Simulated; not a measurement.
MnAu: the effect of functional

MnAu:

```
Au Mn
1.0
     3.22900    0.00000    0.00000
     0.00000    3.22900    0.00000
     0.00000    0.00000    3.22900
Au Mn
1 1
Direct
  0.00000 0.00000 0.00000
  0.50000 0.50000 0.50000
```

The cell comes from a database or a generator and needn't be the stable form of this composition.

The cell isn't the ideal one: volume scaled by 1.02.

Alike in all runs:

```yaml
Program: an electronic-structure code
Task: single point
Potentials_or_basis: all-electron LAPW, scalar-relativistic
Cutoff: 248 eV (chosen from the basis error)
Basis_error_allowed: 0.001 eV/atom
k_mesh: 8 × 8 × 8
Occupations: fermi-dirac, width 0.05 eV
Spin: collinear spin, ferromagnetic start
Starting_moments: "[0.0, 4.0] μB"
```

```tsv
functional	pressure (GPa)	moment (μB)
LDA	-13.2	4.02
PBEsol	?	?
r2SCAN	-1.7	4.33
```

Q: What does the run with functional PBEsol give?

A: Pressure -7.8 GPa; moment 4.12 μB.

Wall-clock times with 2 atoms in the input: LDA single point, 17 s; PBEsol single point, 19 s; r2SCAN single point, 34 s. They ran on 2 threads of Arm Neoverse V1. The times give a sense of scale, and aren't a controlled comparison. The hosts were shared with other jobs. The program was a development build.
